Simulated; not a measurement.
**BeTe: what symmetry allows forces and stress to be**

```yaml
crystal:
  lattice:
    - [-0.05540, 2.80523, 2.80523]
    - [2.74983, 0.00000, 2.74983]
    - [2.74983, 2.74983, 0.00000]
  atoms:
    - { symbol: Be, position: [0.99062, 0.00313, 0.00313] }
    - { symbol: Te, position: [0.75938, 0.74687, 0.74687] }
```

Method: DFT PBEsol, scalar-relativistic, plane waves, PAW.

Settings: cutoff 420 eV, Γ-centred mesh 8×8×8 on the computed 2-atom cell, Gaussian smearing of 0.02 eV; no spin polarisation.

This distorted cell has space group R3m, with 6 operations.

Q: Without a calculation: in which directions can each atom feel a force?

A: A force must be left unchanged by every operation that keeps its atom in place, so it lies in the space that those operations leave fixed. Atoms that the group maps onto each other feel forces of one size.
```
atom site symmetry operations at the site equivalent to atom allowed force (Cartesian)
 Be1             3m                       6                   1  along (0.58, -0.58, -0.58)
 Te2             3m                       6                   2  along (0.58, -0.58, -0.58)
```

That leaves 2 independent force components of 6, tied by 1 condition that the forces sum to zero, so 1 remains. A relaxation in this cell that keeps the symmetry moves the atoms in these directions alone.

Q: And the stress tensor?

A: It must be invariant under the point group, which leaves 2 independent components: xx = yy, xx = zz, yy = zz, xz = xy. Further linear relations between components hold in this frame.

Q: Do the computed values obey this?

A: Yes. Forces (eV/Å):
```
Be1 -0.304  0.304  0.304
Te2  0.304 -0.304 -0.304
```

Stress (GPa, compression positive, xx yy zz yz xz xy): 2.10 2.10 2.10 -1.86 1.86 1.86. The program imposes the same operations on density, forces and stress, so this confirms the analysis and is no independent test of the calculation.

The PBEsol single point behind this (2 atoms in its input) needed 8.5 s (wall time) on one thread (processor not recorded). Command: `dft run input.yaml --threads 1 --pin off --max-ram 1331MiB --backend cpu --events-out ev --progress --plain --runs-dir out`. The program was a development build.
